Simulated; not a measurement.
ZnSiP2:

```
CELL_PARAMETERS angstrom
-2.68670 2.68670 5.23003
2.68670 -2.68670 5.23003
2.68670 2.68670 -5.23003
ATOMIC_POSITIONS crystal
Zn 0.75000 0.25000 0.50000
Zn 0.00000 0.00000 0.00000
P 0.14230 0.62500 0.01730
P 0.60770 0.12500 0.98270
P 0.87500 0.85770 0.48270
P 0.37500 0.39230 0.51730
Si 0.25000 0.75000 0.50000
Si 0.50000 0.50000 0.00000
```

The cell is a database's computed one.

| Item | Value |
| --- | --- |
| Program | unnamed code |
| Task | relaxation of cell and atoms |
| Functional | PBE |
| Potentials or basis | built-in PAW |
| Cutoff | 420 eV (not typed: the program's choice for these potentials) |
| k mesh | 7 × 7 × 7 |
| Occupations | fermi-dirac, width 0.05 eV |
| Spin | no spin polarisation |

At the start: volume 18.88 Å³/atom.

**Question.** Where does the relaxation end?

**Answer.** It ends after 4 steps and the volume is 19.33 Å³/atom (+2.4 %); space group I-42d (No. 122, to 0.05 Å).

Step by step:
```
step  energy change (eV)  largest force (eV/Å)  volume (Å³)
   1              0.0000                0.0541       151.01
   2             -0.0213                0.0119       153.41
   3             -0.0239                0.0028       154.65
   4             -0.0250                0.0027       154.65
```

Final structure:
```
CELL_PARAMETERS angstrom
-2.70892 2.70892 5.26881
2.70892 -2.70892 5.26881
2.70892 2.70892 -5.26881
ATOMIC_POSITIONS crystal
Zn 0.75000 0.25000 0.50000
Zn 0.00000 0.00000 0.00000
P 0.14225 0.62500 0.01725
P 0.60775 0.12500 0.98275
P 0.87500 0.85775 0.48275
P 0.37500 0.39225 0.51725
Si 0.25000 0.75000 0.50000
Si 0.50000 0.50000 0.00000
```

Caveat: the plane-wave basis is chosen anew once the cell has moved, so the energies of steps on either side of that aren't comparable.

The PBE cell relaxation behind this (8 atoms in its input) needed 30 s of wall time on 4 threads of Arm Neoverse V1, with a peak memory of 0.58 GiB. Launch command: `dft run input.yaml --threads 4 --pin off --max-ram 11264MiB --backend cpu --events-out ev --progress --plain --runs-dir out`. The host was shared with other jobs. The program was a development build.
